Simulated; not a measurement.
# Cs2O: stress in a strained cell

Aim: deform Cs2O (zz strain of -2 %) and compute stress, forces and field gradients with LAPW, PAW and all-electron datasets made for the crystal.

Method: DFT LDA, scalar-relativistic.

## Step 1: The structure to begin with

The structure is trigonal, space group R-3m (No. 166). The conventional cell has a = 4.256 Å, b = 4.256 Å, c = 18.990 Å, α = 90.00°, β = 90.00°, γ = 120.00°. Cs (site symmetry 3m) is surrounded by 3 O at 2.86 Å. O (site symmetry -3m) is surrounded by 6 Cs at 2.86 Å.

As a file:

```cif
data_structure
_symmetry_space_group_name_H-M 'P 1'
_symmetry_Int_Tables_number 1
_cell_length_a 6.7902
_cell_length_b 6.7902
_cell_length_c 6.7902
_cell_angle_alpha 36.528
_cell_angle_beta 36.528
_cell_angle_gamma 36.528
_cell_volume 99.30
loop_
_atom_site_label
_atom_site_type_symbol
_atom_site_fract_x
_atom_site_fract_y
_atom_site_fract_z
_atom_site_occupancy
Cs1 Cs 0.25600 0.25600 0.25600 1
Cs2 Cs 0.74400 0.74400 0.74400 1
O1 O 0.00000 0.00000 0.00000 1
```

Atoms are numbered in the order of the input: Cs1, Cs2, O3.

## Step 2: After the deformation

Space group R-3m before, R-3m after.

## Step 3: All-electron LAPW

input.yaml

```yaml
crystal:
  lattice:
    - [2.1279991083, 1.228600858, 6.2034]
    - [-2.1279991083, 1.228600858, 6.2034]
    - [0.0, -2.457201716, 6.2034]
  atoms:
    - { symbol: Cs, position: [0.256, 0.256, 0.256] }
    - { symbol: Cs, position: [0.744, 0.744, 0.744] }
    - { symbol: O, position: [0.0, 0.0, 0.0] }
kpoints:
  mp_grid: { grid: [8, 8, 8] }
  band_path:
    path:
      - [0.0, 0.0, 0.0]
      - [0.5, 0.5, 0.5]
      - [0.8071833872, 0.1928166128, 0.5]
      - [0.5, -0.1928166128, 0.1928166128]
      - [0.5, 0.0, 0.0]
      - [0.0, 0.0, 0.0]
      - [0.3464083064, -0.3464083064, 0.0]
      - [0.6535916936, 0.0, 0.3464083064]
      - [0.5, 0.0, 0.5]
    npoints: 5
scf:
  occupations: { method: fermi_dirac, width: 0.03 }
hamiltonian:
  xc: lda
  pseudopotentials: { kind: all_electron, lapw: { basis_error: 0.001 } }
output:
  forces: true
  stress: true
  eigenvalues: true
```

Run with:

```bash
$ dft run input.yaml --threads 1 --pin off --max-ram 4096MiB --backend cpu --events-out ev --progress --plain --runs-dir out
```

Standard output, shortened:

```text
LAPW: plane waves up to 6.892 Å⁻¹, error target 1.0e-3 eV per atom; small_component_spin mean_spin; O in spheres of 1.336 Å, 6 of its electrons in bands, Dirac shells []; Cs in spheres of 1.511 Å, 27 of its electrons in bands, Dirac shells []
[...]
Pseudopotentials: kind: all_electron
Pseudopotential: Cs, LAPW, valence charge 27, Koelling and Harmon's equation, gaussian nucleus
Pseudopotential: O, LAPW, valence charge 6, Koelling and Harmon's equation, gaussian nucleus
Functional definition: SPW92
[...]
Crystal: 3 atoms, lattice volume = 97.311 Å³
Basis set: ecut = 180.9871528514036 eV, 541 PW (Γ), FFT grids on a1−a3, a2−a3, a3, exchange–correlation at level 2
Bands: 36, of which v1, the nominal top of the filled ones, is band 30 counted from 1 (29 counted from 0)
Symmetry: 12 space group operations
Space group: R-3m (ITA 166), of the structure as read, at distance tolerance 4.6e-5 Å
k-points: 65 of 512
[...]
SCF iter   1: F=—  HF=-425482.355239 eV  |F-HF|=—  |Δ(HF+E_count)|=         —  Δρ=5.02e-2  dr2=8.14e0  ethr=1.36e-2  ⟨swp⟩=2.0  Hψ=15546  notcnv=0
[...]
the basis was enlarged: its passes take 279.6 KiB over the memory plan, 1 of 1 planned eigensolver slots
[...]
SCF iter  13: F=-425476.788287 eV  HF=-425476.788287 eV  |F-HF|=5.12e-9  |Δ(HF+E_count)|=   8.30e-8  Δρ=1.88e-6  dr2=7.33e-9  ethr=2.67e-10  ⟨swp⟩=2.1  Hψ=7681  notcnv=0
[...]
NSCF: frozen V_eff on 41 k-points
SCF converged after 13 iterations
Free energy (F): -425476.788287 eV
[...]
E sigma→0 (E₀):  -425476.788287 eV
Fermi energy:    9.169651 eV
[...]
--- Forces (eV/Å), atoms counted from 1 ---
  atom   1  Cs     0.00000000     0.00000000     0.15252808
  atom   2  Cs     0.00000000    -0.00000000    -0.15252808
  atom   3  O     -0.00000000     0.00000000     0.00000000
[...]
--- Stress (GPa, compression-positive) ---
       -2.116580       0.000000      -0.000000
        0.000000      -2.116580      -0.000000
       -0.000000      -0.000000      -1.047786
  P = ⅓ Tr σ = -1.7603 GPa (-17.603 kbar)
--- Band table (eV; the first three rows and the last of 65) ---
[...]
```

Wall time 47 s (1 thread of Arm Neoverse V2, shared host); peak memory 0.45 GiB.

This run gives: pressure -1.76 GPa; gap 1.01 eV, indirect from L to Γ; largest force 0.153 eV/Å.

## Step 4: PAW on the default files

input.yaml

```yaml
crystal:
  lattice:
    - [2.1279991083, 1.228600858, 6.2034]
    - [-2.1279991083, 1.228600858, 6.2034]
    - [0.0, -2.457201716, 6.2034]
  atoms:
    - { symbol: Cs, position: [0.256, 0.256, 0.256] }
    - { symbol: Cs, position: [0.744, 0.744, 0.744] }
    - { symbol: O, position: [0.0, 0.0, 0.0] }
kpoints:
  mp_grid: { grid: [8, 8, 8] }
scf:
  occupations: { method: fermi_dirac, width: 0.03 }
hamiltonian:
  xc: lda
  pseudopotentials: { kind: paw }
output:
  forces: true
  stress: true
  eigenvalues: true
  efg: { contact_densities: true }
```

Run with:

```bash
$ dft run input.yaml --threads 1 --pin off --max-ram 4096MiB --backend cpu --events-out ev --progress --plain --runs-dir out
```

Standard output:

```text
basis.fft_grid_basis auto: the FFT boxes are laid along the combinations [[1, 0, -1], [0, 1, -1], [0, 0, 1]] of the cell's own vectors, 4.256, 4.256 and 6.672 Å long. The dense box has 30×30×45 points. Along the cell's own vectors, as sized, it would have 45×45×45, 2.25 times as many. Of the 12 symmetry operations that the crystal satisfies within crystal.symmetry.tolerance (time reversal apart; of a slab, those that keep its plane) the dense box along the cell's own vectors carries 12, and the one as laid loses 8 of those. basis.fft_grid_basis: typed keeps the cell's own vectors: state it where this run's energies or levels are differenced outside the engine with another run's, or held beside a run that keeps those vectors.
Cs: output.efg is read without spin–orbit coupling, which moves field gradients at and beside such atoms by some per cent and up to a factor of two; PAW files take it under magnetization.noncollinear and magnetization.spin_orbit
Engine: dft
Pseudopotentials: kind: paw
Pseudopotential: Cs, paw, valence charge 9, recommended cutoff 420 eV (normal)
Pseudopotential: O, paw, valence charge 6, recommended cutoff 420 eV (normal)
[... 1 set-up line as earlier in the session ...]
  exchange = slater_x
  correlation = pw_c
Crystal: 3 atoms, lattice volume = 97.311 Å³
Basis set: ecut = 420 eV, 1875 PW (Γ), FFT grids on a1−a3, a2−a3, a3
Bands: 16, of which v1, the nominal top of the filled ones, is band 12 counted from 1 (11 counted from 0)
[... 2 set-up lines as earlier in the session ...]
k-points: 65 of 512
Non-local potential: Cs, projectors of the file, l = 0: 3, l = 1: 2, l = 2: 2, l = 3: 2
Non-local potential: O, projectors of the file, l = 0: 2, l = 1: 2, l = 2: 1
PAW form: soft (Blöchl's): semilocal exchange-correlation on the pseudo side does not see the compensation charge
PAW frozen core: Cs, regenerated for the run's functional, and the local potential with it (the file was generated under x = pbe(κ = 0.804, μ = 0.2195149727645171), c = pbe(β = 0.06672455060314922))
PAW frozen core: O, regenerated for the run's functional, and the local potential with it (the file was generated under x = pbe(κ = 0.804, μ = 0.2195149727645171), c = pbe(β = 0.06672455060314922))
PAW one-centre angular grid: Cs, 194 points (default); XC on 64 Gauss nodes
PAW one-centre angular grid: O, 110 points (default); XC on 64 Gauss nodes
Initial density: superposition of atomic densities (neutral atoms: chi_scale 0, normalization atom), corrected by the library's trained network
Initial wavefunctions: pseudopotential atomic-orbital guess
Functional: x = slater, c = lda
SCF iter   1: F=—  HF=-11565.911900 eV  |F-HF|=—  |Δ(HF+E_count)|=         —  Δρ=1.57e-2  dr2=3.24e-1  ethr=1.77e-3  ⟨swp⟩=7.7  Hψ=6407  notcnv=0
preconditioner: auto → none  [insulator: Δε(μ)=0.627 eV  Ē_g=9.922 eV  σ=0.030 eV  W_gap=1.00  n_scr=16 (ndim 8)  ℏωp=16.8 eV  f_vac=0.044  D(μ)=0.00/eV (n_scr^D=0)  ε∞_Penn≈3.9]
SCF iter   2: F=—  HF=-11566.029764 eV  |F-HF|=—  |Δ(HF+E_count)|=   1.18e-1  Δρ=2.92e-2  dr2=9.34e-1  ethr=1.35e-3  ⟨swp⟩=2.6  Hψ=2516  notcnv=0  recentre
SCF iter   3: F=—  HF=-11565.859009 eV  |F-HF|=—  |Δ(HF+E_count)|=   1.71e-1  Δρ=2.02e-3  dr2=2.48e-3  ethr=1.35e-3  ⟨swp⟩=2.2  Hψ=2414  notcnv=0
SCF iter   4: F=—  HF=-11565.858711 eV  |F-HF|=—  |Δ(HF+E_count)|=   2.99e-4  Δρ=1.02e-3  dr2=1.19e-3  ethr=1.03e-5  ⟨swp⟩=2.0  Hψ=1933  notcnv=0
SCF iter   5: F=—  HF=-11565.858481 eV  |F-HF|=—  |Δ(HF+E_count)|=   2.30e-4  Δρ=3.75e-4  dr2=1.75e-4  ethr=4.98e-6  ⟨swp⟩=2.7  Hψ=1628  notcnv=0
SCF iter   6: F=—  HF=-11565.858449 eV  |F-HF|=—  |Δ(HF+E_count)|=   3.20e-5  Δρ=5.35e-5  dr2=3.01e-6  ethr=7.27e-7  ⟨swp⟩=2.0  Hψ=1232  notcnv=0
SCF iter   7: F=—  HF=-11565.858449 eV  |F-HF|=—  |Δ(HF+E_count)|=   4.46e-7  Δρ=6.48e-6  dr2=8.46e-8  ethr=4.17e-10  ⟨swp⟩=4.6  Hψ=5349  notcnv=0
SCF iter   8: F=-11565.858449 eV  HF=-11565.858449 eV  |F-HF|=9.46e-9  |Δ(HF+E_count)|=   2.15e-8  Δρ=2.09e-6  dr2=1.11e-8  ethr=3.53e-10  ⟨swp⟩=3.0  Hψ=4330  notcnv=0
SCF 1 converged in 8 iterations: F = -11565.858449 eV  dr2 = 1.11e-8
SCF converged after 8 iterations
Free energy (F): -11565.858449 eV
Harris-Foulkes:  -11565.858449 eV  (|F-HF|=9.46e-9)
Internal energy: -11565.858449 eV  (E = F + TS)
E sigma→0 (E₀):  -11565.858449 eV
Fermi energy:    6.588871 eV
--- Per-component energies (eV) ---
  E_band       = -69.589310
  E_kinetic    = 460.094757
  E_local      = -940.985669  (includes V_loc(G=0)·N_el)
  E_nonlocal   = 115.479849
  E_hartree    = 363.697405
  E_xc         = -420.267154
  E_vxc        = -349.353097  (∫ρ·V_xc dr)
  E_paw        = -9952.206405  (= ΣΔE_a)
  E_vpaw       = -82.218974  (= ΣTr[D̂ρ^β])
  E_aug_tail   = 0.002403  (compensation charges beyond the density's cutoff)
  E_ewald      = -1192.311669
  E_core_change = 0.638034  (= ΣΔE_core)
  E_smearing   = -0.000000  (= −TS)
  E_closure    = -0.000000  (closes the sum)
  Σ components = -11565.858449   (vs F -11565.858449, Δ=0.00e0)
--- Forces (eV/Å), atoms counted from 1 ---
  atom   1  Cs     0.00000000     0.00000000     0.15444734
  atom   2  Cs     0.00000000    -0.00000000    -0.15444734
  atom   3  O     -0.00000000     0.00000000    -0.00000000
  max |Σ_I F_I| component: 2.78e-17 eV/Å
--- Stress (GPa, compression-positive) ---
       -2.125393       0.000000      -0.000000
        0.000000      -2.125393      -0.000000
       -0.000000      -0.000000      -1.059545
  P = ⅓ Tr σ = -1.7701 GPa (-17.701 kbar)
--- PAW observables at the nuclei: V_zz in 10²¹ V/m², potentials from the cell's mean, atoms counted from 1 ---
  atom   1  Cs V_zz =    +7.988568   η = 0.0000   by run symmetry: allowed
            electrostatic potential = -9375.825428 V   contact ρ = 1893261.455266 e/Å³
  atom   2  Cs V_zz =    +7.988568   η = 0.0000   by run symmetry: allowed
            electrostatic potential = -9375.825428 V   contact ρ = 1893261.455266 e/Å³
  atom   3  O  V_zz =    +0.308431   η = 0.0000   by run symmetry: allowed
            electrostatic potential = -624.974151 V   contact ρ = 2126.919166 e/Å³
--- Band table (eV; the first three rows and the last of 65) ---
  k-point 0: bands = ["-15.5589", "-15.1537", "-8.3700", "-2.8754", "-1.8046", "-1.8046", "-1.5099", "-1.5099", "-1.3029", "5.0043", "5.3408", "5.3408", "7.0528", "9.5776", "10.6686", "10.6686"]
  k-point 1: bands = ["-15.5259", "-15.1516", "-8.3918", "-2.8711", "-1.9821", "-1.8491", "-1.5799", "-1.5487", "-1.3593", "5.1501", "5.3054", "5.4124", "7.5250", "9.6016", "10.4079", "10.8100"]
  k-point 2: bands = ["-15.4391", "-15.1524", "-8.4508", "-2.8141", "-2.3136", "-1.9511", "-1.8140", "-1.6416", "-1.5379", "5.2681", "5.5723", "5.6294", "8.2309", "9.7337", "10.0728", "10.7124"]
  k-point 64: bands = ["-15.4471", "-15.2785", "-8.3519", "-2.2433", "-2.0808", "-1.6900", "-1.6900", "-1.6356", "-1.6356", "4.9898", "5.3698", "5.3698", "8.5799", "9.0842", "10.4618", "11.2335"]
```

It took 8.2 s on 1 thread of Arm Neoverse V2, shared host; peak memory 0.43 GiB.

In short: pressure -1.77 GPa; gap on the k mesh 1.01 eV; largest force 0.154 eV/Å; Vzz Cs1 7.99 (η = 0.00), O3 0.31 (η = 0.00) (10²¹ V/m²).

## Step 5: Datasets made for this crystal

Changes to input.yaml since step 4:

```diff
@@ -15,3 +15,3 @@
   xc: lda
-  pseudopotentials: { kind: paw }
+  pseudopotentials: { kind: all_electron, datasets: crystal }
 output:
```

Run with:

```bash
$ dft run input.yaml --threads 1 --pin off --max-ram 4096MiB --backend cpu --events-out ev --progress --plain --runs-dir out
```

Standard output:

```text
basis.fft_grid_basis auto: the FFT boxes are laid along the combinations [[1, 0, -1], [0, 1, -1], [0, 0, 1]] of the cell's own vectors, 4.256, 4.256 and 6.672 Å long. The dense box has 24×24×36 points. Along the cell's own vectors, as sized, it would have 36×36×36, 2.25 times as many. Of the 12 symmetry operations that the crystal satisfies within crystal.symmetry.tolerance (time reversal apart; of a slab, those that keep its plane) the dense box along the cell's own vectors carries 12, and the one as laid loses 8 of those. basis.fft_grid_basis: typed keeps the cell's own vectors: state it where this run's energies or levels are differenced outside the engine with another run's, or held beside a run that keeps those vectors.
hamiltonian.pseudopotentials.datasets: crystal makes datasets for this crystal and solves the spheres of its atoms anew in each pass: cutoff 220.0 eV, the density's 880.0 eV; for an error of 0.50 meV an atom under PBE, 1.5 meV for the cell; an energy difference from a run of another recipe may be off by several times the error for the cell, under r2SCAN by more, where some 0.1 meV an atom stays at smaller errors; O in spheres of 1.376 Å, 6 of its electrons in bands; Cs in spheres of 1.376 Å, 9 of its electrons in bands
Cs: output.efg is read without spin–orbit coupling, which moves field gradients at and beside such atoms by some per cent and up to a factor of two; PAW files take it under magnetization.noncollinear and magnetization.spin_orbit
[... 2 set-up lines as earlier in the session ...]
Pseudopotential: Cs, paw, valence charge 9, recommended cutoff 220 eV (normal), Koelling and Harmon's equation, gaussian nucleus
Pseudopotential: O, paw, valence charge 6, recommended cutoff 220 eV (normal), Koelling and Harmon's equation, gaussian nucleus
[... 3 set-up lines as earlier in the session ...]
Crystal: 3 atoms, lattice volume = 97.311 Å³
Basis set: ecut = 220 eV, 705 PW (Γ), FFT grids on a1−a3, a2−a3, a3
Bands: 16, of which v1, the nominal top of the filled ones, is band 12 counted from 1 (11 counted from 0)
[... 2 set-up lines as earlier in the session ...]
k-points: 65 of 512
Non-local potential: Cs, projectors of the file, l = 0: 2, l = 1: 1, l = 2: 2, l = 3: 2
Non-local potential: O, projectors of the file, l = 0: 2, l = 1: 2
[... 1 set-up line as earlier in the session ...]
PAW one-centre angular grid: Cs, 194 points (default); XC on its mesh's 1853 points in the sphere
PAW one-centre angular grid: O, 110 points (default); XC on its mesh's 2051 points in the sphere
Initial density: superposition of atomic densities (neutral atoms: chi_scale 0, normalization atom)
[... 2 set-up lines as earlier in the session ...]
iter 1 solved again at ethr=7.16e-2 eV; its pass at ethr=1.00e-1 eV (dr2=1.72e1 eV) is discarded
SCF iter   1: F=—  HF=-425482.349550 eV  |F-HF|=—  |Δ(HF+E_count)|=         —  Δρ=9.69e-2  dr2=1.79e1  ethr=7.16e-2  ⟨swp⟩=2.1  Hψ=5494  notcnv=0
preconditioner: auto → none  [insulator: Δε(μ)=6.101 eV  Ē_g=14.161 eV  σ=0.030 eV  W_gap=1.00  n_scr=16 (ndim 8)  ℏωp=18.4 eV  f_vac=0.000  D(μ)=0.00/eV (n_scr^D=0)  ε∞_Penn≈2.7]
SCF iter   2: F=—  HF=-425485.434770 eV  |F-HF|=—  |Δ(HF+E_count)|=    3.09e0  Δρ=2.13e-1  dr2=8.71e1  ethr=7.16e-2  ⟨swp⟩=4.9  Hψ=3088  notcnv=0  defer=3  recentre
SCF iter   3: F=—  HF=-425478.216982 eV  |F-HF|=—  |Δ(HF+E_count)|=    7.22e0  Δρ=4.72e-2  dr2=5.49e0  ethr=7.16e-2  ⟨swp⟩=4.0  Hψ=2845  notcnv=0
iter 4 solved again at ethr=2.26e-3 eV; its pass at ethr=2.29e-2 eV (dr2=5.42e-1 eV) is discarded
SCF iter   4: F=—  HF=-425476.916199 eV  |F-HF|=—  |Δ(HF+E_count)|=    1.30e0  Δρ=1.26e-2  dr2=5.26e-1  ethr=2.26e-3  ⟨swp⟩=2.9  Hψ=4801  notcnv=0  defer=3
SCF iter   5: F=—  HF=-425476.799049 eV  |F-HF|=—  |Δ(HF+E_count)|=   1.17e-1  Δρ=3.39e-3  dr2=3.65e-2  ethr=2.19e-3  ⟨swp⟩=4.1  Hψ=2704  notcnv=0  defer=3
SCF iter   6: F=—  HF=-425476.812487 eV  |F-HF|=—  |Δ(HF+E_count)|=   1.34e-2  Δρ=7.67e-3  dr2=1.38e-1  ethr=1.52e-4  ⟨swp⟩=4.1  Hψ=2790  notcnv=0  defer=4
SCF iter   7: F=—  HF=-425476.788261 eV  |F-HF|=—  |Δ(HF+E_count)|=   2.42e-2  Δρ=5.45e-4  dr2=1.19e-3  ethr=1.52e-4  ⟨swp⟩=4.0  Hψ=2803  notcnv=0  defer=1
SCF iter   8: F=—  HF=-425476.789451 eV  |F-HF|=—  |Δ(HF+E_count)|=   1.19e-3  Δρ=7.85e-4  dr2=1.14e-3  ethr=4.94e-6  ⟨swp⟩=3.1  Hψ=2481  notcnv=0  defer=3
SCF iter   9: F=—  HF=-425476.789269 eV  |F-HF|=—  |Δ(HF+E_count)|=   1.82e-4  Δρ=2.39e-4  dr2=1.55e-4  ethr=4.75e-6  ⟨swp⟩=3.0  Hψ=1939  notcnv=0  defer=1
SCF iter  10: F=—  HF=-425476.789247 eV  |F-HF|=—  |Δ(HF+E_count)|=   2.22e-5  Δρ=5.38e-5  dr2=2.76e-6  ethr=6.46e-7  ⟨swp⟩=3.1  Hψ=2030  notcnv=0  defer=1
SCF iter  11: F=—  HF=-425476.789247 eV  |F-HF|=—  |Δ(HF+E_count)|=   3.36e-8  Δρ=1.10e-5  dr2=2.19e-7  ethr=1.15e-8  ⟨swp⟩=4.0  Hψ=2866  notcnv=0  defer=1
SCF iter  12: F=—  HF=-425476.789247 eV  |F-HF|=—  |Δ(HF+E_count)|=   1.63e-9  Δρ=1.44e-5  dr2=3.12e-7  ethr=9.12e-10  ⟨swp⟩=3.2  Hψ=2451  notcnv=0  defer=1
SCF iter  13: F=-425476.789247 eV  HF=-425476.789247 eV  |F-HF|=4.07e-10  |Δ(HF+E_count)|=   5.97e-8  Δρ=8.33e-7  dr2=5.17e-10  ethr=9.12e-10  ⟨swp⟩=3.7  Hψ=2088  notcnv=0  defer=1
SCF 1 converged in 13 iterations: F = -425476.789250 eV  dr2 = 5.17e-10
  Residual-converged pass: ⟨swp⟩=4.6  Hψ=2958  notcnv=0  max |occ|·‖R‖ = 6.4e-6 eV (tolerance 6.5e-6 eV)  dr2=7.71e-10  dr2_onsite=3.56e-10  max |Δocc| = 7.3e-12
SCF converged after 13 iterations
Free energy (F): -425476.789250 eV
Harris-Foulkes:  -425476.789250 eV  (|F-HF|=4.07e-10)
Internal energy: -425476.789250 eV  (E = F + TS)
E sigma→0 (E₀):  -425476.789250 eV
Past the cutoff: the bands carry plane waves up to 1.75 times it, of which those up to 1.5 times it add -0.000286 eV an atom, each by itself; the spheres take 0.000109 eV an atom off the energy for waves past 1.75 times it
By the cutoff:   a pressure is off by up to 0.005 GPa (1.2 times the spheres' own share and the shells' term, over an atom's volume, and 0.004 GPa: a bound that held against runs at twice the plane waves)
Past the cutoffs: a stress includes 0.0003 GPa for waves and charges beyond them, in addition to the slope of what the spheres take
In the spheres:  the bands' charges fall short by 7.8e-6 e at most (sound up to 1e-3)
Fermi energy:    9.169615 eV
--- Per-component energies (eV) ---
  The terms above E_closure are by the made datasets' own strengths, without shells solved beside the bands.
--- Forces (eV/Å), atoms counted from 1 ---
  atom   1  Cs     0.00000000     0.00000000     0.15247287
  atom   2  Cs     0.00000000    -0.00000000    -0.15247287
  atom   3  O     -0.00000000     0.00000000     0.00000000
  max |Σ_I F_I| component: 5.55e-17 eV/Å
--- Stress (GPa, compression-positive) ---
       -2.119798       0.000000      -0.000000
        0.000000      -2.119798      -0.000000
       -0.000000      -0.000000      -1.050747
  P = ⅓ Tr σ = -1.7634 GPa (-17.634 kbar)
--- PAW observables at the nuclei: V_zz in 10²¹ V/m², potentials from the cell's mean, atoms counted from 1 ---
  atom   1  Cs V_zz =    +8.104389   η = 0.0000   by run symmetry: allowed
            electrostatic potential = -9370.892814 V   contact ρ = 1892916.232122 e/Å³
  atom   2  Cs V_zz =    +8.104389   η = 0.0000   by run symmetry: allowed
            electrostatic potential = -9370.892814 V   contact ρ = 1892916.232122 e/Å³
  atom   3  O  V_zz =    +0.308502   η = 0.0000   by run symmetry: allowed
            electrostatic potential = -622.979296 V   contact ρ = 2127.437843 e/Å³
--- Band table (eV; the first three rows and the last of 65) ---
  k-point 0: bands = ["-12.9766", "-12.5710", "-5.7899", "-0.2957", "0.7744", "0.7744", "1.0694", "1.0694", "1.2773", "7.5826", "7.9190", "7.9190", "9.6350", "12.1585"]
  k-point 1: bands = ["-12.9436", "-12.5689", "-5.8117", "-0.2914", "0.5969", "0.7299", "0.9995", "1.0306", "1.2210", "7.7284", "7.8840", "7.9908", "10.1072", "12.1822"]
  k-point 2: bands = ["-12.8567", "-12.5697", "-5.8709", "-0.2343", "0.2654", "0.6278", "0.7655", "0.9378", "1.0424", "7.8464", "8.1511", "8.2085", "10.8128", "12.3136"]
  k-point 64: bands = ["-12.8650", "-12.6956", "-5.7717", "0.3362", "0.4995", "0.8889", "0.8889", "0.9438", "0.9438", "7.5692", "7.9483", "7.9483", "11.1632", "11.6643"]
```

Run time: 14 s. Hardware: 1 thread of Arm Neoverse V2, shared host; peak memory 0.59 GiB.

Result: pressure -1.76 GPa; gap on the k mesh 1.01 eV; largest force 0.152 eV/Å; Vzz Cs1 8.10 (η = 0.00), O3 0.31 (η = 0.00) (10²¹ V/m²).

## Step 6: Side by side

Stress (GPa, compression positive):

```csv
method,xx,yy,zz,yz,xz,xy
LAPW,-2.12,-2.12,-1.05,0.00,0.00,0.00
PAW,-2.13,-2.13,-1.06,0.00,0.00,0.00
crystal datasets,-2.12,-2.12,-1.05,0.00,0.00,0.00
```

Forces (eV/Å):

```
atom  LAPW x  LAPW y  LAPW z  PAW x  PAW y   PAW z  crystal datasets x  crystal datasets y  crystal datasets z
 Cs1   0.000   0.000   0.153  0.000  0.000   0.154               0.000               0.000               0.152
 Cs2   0.000   0.000  -0.153  0.000  0.000  -0.154               0.000               0.000              -0.152
  O3   0.000   0.000   0.000  0.000  0.000   0.000               0.000               0.000               0.000
```

| method | pressure (GPa) | gap on the k mesh (eV) | largest force (eV/Å) | Vzz Cs1 (10²¹ V/m²) | Vzz O3 (10²¹ V/m²) | SCF cycles, by the record's count |
| --- | --- | --- | --- | --- | --- | --- |
| LAPW | -1.76 | 1.01 | 0.153 | – | – | 13 |
| PAW | -1.77 | 1.01 | 0.154 | 7.99 | 0.31 | 8 |
| crystal datasets | -1.76 | 1.01 | 0.152 | 8.10 | 0.31 | 13 |

## Step 7: Summary of results

| quantity | value |
| --- | --- |
| pressure | LAPW -1.76, PAW -1.77, crystal datasets -1.76 GPa |
| largest shear or deviatoric stress (LAPW) | 0.71 GPa |

The largest part of the stress beyond the pressure is 0.71 GPa in size, in the zz component; the atoms are carried along and not relaxed. No run of the undeformed cell stands beside it, so pressure and stress hold what the given cell had before the change, as far as its symmetry allows. PAW: stress within 0.02 GPa of LAPW, forces within 2 meV/Å. Crystal datasets: stress within 0.01 GPa of LAPW, forces within 1 meV/Å. Spin-orbit coupling is left out, though the cell holds Cs; in elements this heavy it can shift bands and gaps by tenths of an eV.
